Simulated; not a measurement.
K2S, DFT, PBEsol, all-electron LAPW, scalar-relativistic, run on 1 thread of Intel(R) Xeon(R) Processor @ 2.50GHz (Skylake/Cascade Lake) on a shared host.

The cell is COD entry 1011375, as deposited and not checked against the literature; nothing was relaxed. The listed cell was then made from it by scaling, straining or moving an atom.

Command: `dft run input.yaml --threads 1 --pin off --max-ram 4096MiB --backend cpu --events-out ev --progress --plain --runs-dir out`

```yaml
crystal:
  lattice:
    - [0.07391, 3.732455, 3.732455]
    - [3.732455, 0.07391, 3.732455]
    - [3.732455, 3.732455, 0.07391]
  atoms:
    - { symbol: K, position: [0.25, 0.25, 0.25] }
    - { symbol: K, position: [0.75, 0.75, 0.75] }
    - { symbol: S, position: [0.0, 0.0, 0.0] }
kpoints:
  mp_grid: { grid: [7, 7, 7] }
  band_path:
    path:
      - [0.0, 0.0, 0.0]
      - [0.5, 0.5, 0.5]
      - [0.2451701269, 0.5, 0.7548298731]
      - [-0.2451701269, 0.2451701269, 0.5]
      - [0.0, 0.0, 0.5]
      - [0.0, 0.0, 0.0]
      - [-0.3725850634, 0.0, 0.3725850634]
      - [0.0, 0.3725850634, 0.6274149366]
      - [0.0, 0.5, 0.5]
    npoints: 5
scf:
  occupations: { method: fermi_dirac, width: 0.01 }
hamiltonian:
  xc: pbesol
  pseudopotentials: { kind: all_electron, lapw: { basis_error: 0.0005 } }
output:
  forces: true
  stress: true
  eigenvalues: true
```

Problem. How large is the problem that the program sets up?

Solution. 44 irreducible k-points, 399 plane waves at Γ, 20 bands.

Problem. Estimate the wall time and the peak memory.

Solution. 27 s of wall time for 7 SCF iterations, with a peak of 0.36 GiB. Times on shared machines scatter by tens of per cent.
